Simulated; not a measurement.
## HfRu: distorted cells

Method: DFT PBEsol, scalar-relativistic, plane waves, PAW.

Settings: cutoff 420 eV, Γ-centred mesh 14×14×14 on the computed 2-atom cell, Gaussian smearing of 0.10 eV; no spin polarisation.

Reference cell:

```xyz
2
Lattice="3.2250 0.0000 0.0000 0.0000 3.2250 0.0000 0.0000 0.0000 3.2250" Properties=species:S:1:pos:R:3 pbc="T T T"
Hf    0.0000    0.0000    0.0000
Ru    1.6125    1.6125    1.6125
```

Each variant moves atoms of this cell by the vectors given, if any (Å), and then applies a symmetric strain (tensor components, Cartesian axes). The reference cell isn't relaxed at this level. Energies are per atom at zero smearing, counted from the lowest variant. Pressure is positive in compression.

1. strain (xx yy zz yz xz xy, %) -1.65 -1.65 -1.65 0.00 0.00 0.00
2. strain (xx yy zz yz xz xy, %) -2.26 -2.26 -2.26 0.00 0.00 0.00
3. strain (xx yy zz yz xz xy, %) -0.60 -0.60 -0.60 0.00 0.00 0.00
4. strain (xx yy zz yz xz xy, %) 2.22 2.22 2.22 0.00 0.00 0.00

```csv
result,ΔE (meV/atom),P (GPa)
A,0.0,0.64
B,67.3,-14.52
C,32.2,12.65
D,13.5,7.94
```

Q: Which variant gave which result?

A: A is 3, B is 4, C is 2, D is 1. The pressure falls as the cell grows: from the smallest volume to the largest the variants are 2, 1, 3, 4.

Spin–orbit coupling is left out, which can shift energies with elements as heavy as these.

Time and hardware: 4 timed runs behind this (PBEsol single point; inputs of 2 atoms) took 13 to 16 s of wall time each, on one thread (processor not recorded). Launch command: `dft run input.yaml --threads 1 --pin off --max-ram 1331MiB --backend cpu --events-out ev --progress --plain --runs-dir out`. The program was a development build.
